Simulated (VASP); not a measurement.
Crystal: Sr3SnO.

```xyz
5
Lattice="5.1200 0.0000 0.0000 0.0000 5.1200 0.0000 0.0000 0.0000 5.1200" Properties=species:S:1:pos:R:3 pbc="T T T"
Sn    0.0000    0.0000    0.0000
Sr    2.5600    2.5600    0.0000
Sr    2.5600    0.0000    2.5600
Sr    0.0000    2.5600    2.5600
O     2.5600    2.5600    2.5600
```

```yaml
Program: VASP 6.6.1
Task: relaxation of cell and atoms
Functional: PBE
Potentials_or_basis: VASP PAW PBE potentials, release 64 (Sn_d, Sr_sv, O_s)
Cutoff: 480 eV
k_mesh: 5 × 5 × 5
Occupations: fermi-dirac, width 0.05 eV
Spin: no spin polarisation
```

At the start: pressure 1.6 GPa; volume 26.84 Å³/atom.

Task: Where does the relaxation end?

Result: Over 3 steps the energy falls by 4.5 meV/atom and the volume is 27.76 Å³/atom (+3.4 %); space group Pm-3m (No. 221, to 0.05 Å).

The path:
| step | energy change (eV) | largest force (eV/Å) | pressure (GPa) | volume (Å³) |
| --- | --- | --- | --- | --- |
| 1 | 0.0000 | 0.0000 | 1.61 | 134.22 |
| 2 | -0.0218 | 0.0000 | -0.23 | 139.54 |
| 3 | -0.0223 | 0.0000 | 0.00 | 138.80 |

Final structure:
```yaml
crystal:
  lattice:
    - [5.17766, 0.00000, 0.00000]
    - [0.00000, 5.17766, 0.00000]
    - [0.00000, 0.00000, 5.17766]
  atoms:
    - { symbol: Sn, position: [0.00000, 0.00000, 0.00000] }
    - { symbol: Sr, position: [0.50000, 0.50000, 0.00000] }
    - { symbol: Sr, position: [0.50000, 0.00000, 0.50000] }
    - { symbol: Sr, position: [0.00000, 0.50000, 0.50000] }
    - { symbol: O, position: [0.50000, 0.50000, 0.50000] }
```

The PBE cell relaxation behind this (5 atoms in its input) took 2.8 min of wall time on one MPI rank of Intel Xeon Platinum 8488C (Sapphire Rapids). Command: `mpirun -np 1 vasp_std > vasp.out`. The host was shared with other jobs, which can slow a run.
